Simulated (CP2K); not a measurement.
# WN2 (R-3m) in CP2K: a series of runs, part 2 of 2

CP2K 2026.2. The steps go on from the part before.

## Step 3: Band structure, RPBE+D3

wn2_bands.py reads:

```python
from ase.io import read
from ase.calculators.cp2k import CP2K

atoms = read('WN2.cif')

inp = """
&FORCE_EVAL
  &DFT
    BASIS_SET_FILE_NAME BASIS_MOLOPT_UCL
    BASIS_SET_FILE_NAME GTH_BASIS_SETS
    POTENTIAL_FILE_NAME GTH_POTENTIALS
    &MGRID
      CUTOFF 450
      REL_CUTOFF 60
      NGRIDS 5
    &END MGRID
    &QS
      METHOD GPW
      EPS_DEFAULT 1.0E-9
    &END QS
    &KPOINTS
      SCHEME MONKHORST-PACK 11 11 11
      GAMMA_CENTERED T
    &END KPOINTS
    &SCF
      SCF_GUESS ATOMIC
      EPS_SCF 1.0E-6
      MAX_SCF 100
      ADDED_MOS 15
      CHOLESKY OFF
      EPS_EIGVAL 1.0E-7
      &DIAGONALIZATION ON
        ALGORITHM STANDARD
      &END DIAGONALIZATION
      &MIXING ON
        METHOD BROYDEN_MIXING
        ALPHA 0.4
        BETA 1.5
        NBUFFER 8
      &END MIXING
      &SMEAR ON
        METHOD FERMI_DIRAC
        ELECTRONIC_TEMPERATURE 580.23
      &END SMEAR
    &END SCF
    &XC
      &XC_FUNCTIONAL
        &GGA_X_RPBE
        &END GGA_X_RPBE
        &GGA_C_PBE
        &END GGA_C_PBE
      &END XC_FUNCTIONAL
      &VDW_POTENTIAL
        POTENTIAL_TYPE PAIR_POTENTIAL
        &PAIR_POTENTIAL
          TYPE DFTD3
          REFERENCE_FUNCTIONAL RPBE
          PARAMETER_FILE_NAME dftd3.dat
          R_CUTOFF 20
          D3_REFERENCE_CODE T
        &END PAIR_POTENTIAL
      &END VDW_POTENTIAL
    &END XC
    &PRINT
      &KPOINTS ON
      &END KPOINTS
      &MULLIKEN ON
      &END MULLIKEN
      &MO ON
        ENERGIES T
        OCCUPATION_NUMBERS T
        &EACH
          QS_SCF 0
        &END EACH
        ADD_LAST NUMERIC
      &END MO
      &BAND_STRUCTURE
        FILE_NAME bands.bs
        ADDED_MOS 2
        &KPOINT_SET
          UNITS B_VECTOR
          NPOINTS 10
          SPECIAL_POINT GAMMA 0.00000000 0.00000000 0.00000000
          SPECIAL_POINT L 0.50000000 0.00000000 0.00000000
          SPECIAL_POINT B1 0.50000000 0.18219332 -0.18219332
        &END KPOINT_SET
        &KPOINT_SET
          UNITS B_VECTOR
          NPOINTS 10
          SPECIAL_POINT B 0.81780668 0.50000000 0.18219332
          SPECIAL_POINT Z 0.50000000 0.50000000 0.50000000
          SPECIAL_POINT GAMMA 0.00000000 0.00000000 0.00000000
          SPECIAL_POINT X 0.34109666 0.00000000 -0.34109666
        &END KPOINT_SET
        &KPOINT_SET
          UNITS B_VECTOR
          NPOINTS 10
          SPECIAL_POINT Q 0.65890334 0.34109666 0.00000000
          SPECIAL_POINT F 0.50000000 0.50000000 0.00000000
          SPECIAL_POINT P1 0.65890334 0.65890334 0.18219332
          SPECIAL_POINT Z 0.50000000 0.50000000 0.50000000
        &END KPOINT_SET
        &KPOINT_SET
          UNITS B_VECTOR
          NPOINTS 10
          SPECIAL_POINT L 0.50000000 0.00000000 0.00000000
          SPECIAL_POINT P 0.81780668 0.34109666 0.34109666
        &END KPOINT_SET
      &END BAND_STRUCTURE
    &END PRINT
  &END DFT
  &SUBSYS
    &KIND W
      BASIS_SET TZV2P-MOLOPT-SR-GTH-q14
      POTENTIAL GTH-PBE-q14
    &END KIND
    &KIND N
      BASIS_SET TZV2P-GTH-q5
      POTENTIAL GTH-PBE-q5
    &END KIND
    &PRINT
      &ATOMIC_COORDINATES ON
      &END ATOMIC_COORDINATES
      &CELL ON
      &END CELL
    &END PRINT
  &END SUBSYS
  &PRINT
    &FORCES ON
    &END FORCES
  &END PRINT
&END FORCE_EVAL
"""
calc = CP2K(command='cp2k.psmp -s', label='wn2_bands', inp=inp, print_level='LOW', stress_tensor=True,
            basis_set=None, basis_set_file=None, pseudo_potential=None, potential_file=None,
            xc=None, cutoff=None, max_scf=None, uks=None, multiplicity=None, poisson_solver=None, force_eval_method='Quickstep')
atoms.calc = calc

print('energy (eV):', atoms.get_potential_energy())
print('forces (eV/A):')
print(atoms.get_forces())
print('stress (eV/A^3, Voigt):', atoms.get_stress())
```

WN2.cif reads:

```cif
data_WN2
_cell_length_a 5.71563450
_cell_length_b 5.71563450
_cell_length_c 5.71563450
_cell_angle_alpha 29.28834286
_cell_angle_beta 29.28834286
_cell_angle_gamma 29.28834286
_space_group_name_H-M_alt 'P1'
_space_group_name_Hall 'P 1'
_space_group_IT_number 1
loop_
_space_group_symop_operation_xyz
'x,y,z'
loop_
_atom_site_label
_atom_site_type_symbol
_atom_site_symmetry_multiplicity
_atom_site_Wyckoff_symbol
_atom_site_fract_x
_atom_site_fract_y
_atom_site_fract_z
_atom_site_occupancy
W1 W 1 a 0.0000000000 0.0000000000 0.0000000000 1
N1 N 1 a 0.8230000000 0.8230000000 0.8230000000 1
N2 N 1 a 0.1770000000 0.1770000000 0.1770000000 1
```

Potentials or basis: GTH_POTENTIALS W GTH-PBE-q14, N GTH-PBE-q5; TZV2P-MOLOPT-SR-GTH, TZV2P-GTH basis.

Run with:

```bash
$ OMP_NUM_THREADS=1 python wn2_bands.py
```

It took 3.8 min on 1 thread of Arm Neoverse V1, shared host; peak memory 0.85 GiB.

The run converged. Its results:

| Item | Value |
| --- | --- |
| Free energy | -2392.4887 eV |
| Pressure | -21.5 GPa |
| Largest force | 0.428 eV/Å |
| Band gap on the k mesh | none (metal or under the smearing width) |
| Mulliken charges | W +0.10; N -0.05 e |

Forces in eV/Å, atoms in the order of the input:
```
W    0.000  0.000  0.000
N   -0.410 -0.107 -0.065
N    0.410  0.107  0.065
```

Stress tensor (GPa, compression positive):
```
-17.78   1.51   0.91
  1.51 -23.18   0.24
  0.91   0.24 -23.43
```

Levels at the corners of the path, in eV from the Fermi level:
```
point  band 10  band 11  band 12  band 13  band 14  band 15
    Γ    -4.44    -0.96    -0.26    -0.26     1.93     2.31
    L    -3.66    -1.14    -0.49     1.06     1.44     2.73
   B1    -1.32    -1.11    -0.44    -0.40     1.43     2.80
    B    -1.32    -1.11    -0.44    -0.40     1.43     2.80
    Z    -4.55    -0.30    -0.30     0.14     1.62     2.26
    Γ    -4.44    -0.96    -0.26    -0.26     1.93     2.31
    X    -1.23    -1.19    -0.60    -0.27     1.41     2.93
    Q    -1.23    -1.19    -0.60    -0.27     1.41     2.93
    F    -2.43    -2.17    -0.69     1.27     1.89     3.04
   P1    -3.08    -1.69    -0.42     1.31     1.48     3.02
    Z    -4.55    -0.30    -0.30     0.14     1.62     2.26
    L    -3.66    -1.14    -0.49     1.06     1.44     2.73
    P    -3.08    -1.69    -0.42     1.31     1.48     3.02
```

Caveat: Mulliken charges move with the basis; so large a pressure means that the cell lies far from this level's equilibrium, or that cutoff or potentials fall short; the potentials were made for another functional, which shifts forces and pressure; spin-orbit coupling is left out, which moves the levels of the heavy elements; the basis of atomic orbitals isn't converged, which shifts pressures, moduli and gaps; pairwise dispersion overbinds metals, which lowers pressure and volume.
